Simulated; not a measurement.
# Property card for TlBiTe2

Method: DFT PBE, scalar-relativistic, plane waves, PAW.

Plane waves to 420 eV, a k mesh through Γ of 9×9×9 on the computed 4-atom cell and Gaussian smearing (0.02 eV); no spin polarisation.

The structure is relaxed at this level of theory with its symmetry kept. Whether it is the stable form of this composition wasn't checked.

```cif
data_structure
_symmetry_space_group_name_H-M 'R-3m:H'
_symmetry_Int_Tables_number 166
_cell_length_a 4.5841
_cell_length_b 4.5841
_cell_length_c 23.9492
_cell_angle_alpha 90.000
_cell_angle_beta 90.000
_cell_angle_gamma 120.000
_cell_volume 435.84
loop_
_atom_site_label
_atom_site_type_symbol
_atom_site_symmetry_multiplicity
_atom_site_Wyckoff_symbol
_atom_site_fract_x
_atom_site_fract_y
_atom_site_fract_z
_atom_site_occupancy
Tl1 Tl 3 a 0.00000 0.00000 0.00000 1
Bi1 Bi 3 b 0.66667 0.33333 0.83333 1
Te1 Te 6 c 0.00000 0.00000 0.75933 1
```

```json
{
  "Space group": "R-3m (No. 166)",
  "Volume per atom": "36.32 Å³",
  "Formation energy from the elements' standard states (uncorrected)": "-0.313 eV/atom",
  "Kohn–Sham band gap": "0.42 eV, indirect from (0.336, 0.336, 0.461) to Γ",
  "Löwdin character of the top 1 eV of the valence band": "Te 5p 81 %",
  "Löwdin character of the lowest 1 eV of the conduction band": "Bi 6p 41 %, Tl 6p 29 %, Te 5p 17 %, Te 5s 9 %",
  "Electron masses at the edge by Cartesian direction of the standard setting (m_e; degenerate bands sorted by energy; no spin-orbit coupling)": "x: 0.096; y: 0.096; z: 0.18",
  "Hole masses at the edge by Cartesian direction of the standard setting (m_e; degenerate bands sorted by energy; no spin-orbit coupling)": "x: 0.17; y: 0.17; z: 0.19",
  "Bulk modulus": "28.1 GPa",
  "Its pressure derivative": "5.1",
  "Bader charges (e)": "Tl (1 in the cell) 0.43, Bi (1 in the cell) 0.76, Te (2 in the cell) -0.59"
}
```

Spin-orbit coupling is left out, which matters for the bands of heavy elements.

Cost: 11 of the runs behind this (inputs of 2 to 4 atoms) took 9.3 s to 2.5 min of wall time each (median 1.8 min), on one thread of Intel Xeon Platinum 8259CL (Skylake/Cascade Lake), where recorded. For example: PBE fixed-volume relaxation (6 runs), 99 s to 2.3 min each; PBE single point, 2.5 min. Launch command of the longest: `dft run input.yaml --threads 1 --pin off --max-ram 2560MiB --backend cpu --events-out ev --progress --plain --runs-dir out`. Each time covers all that its run computed. Some hosts were shared, and the program was a development build.
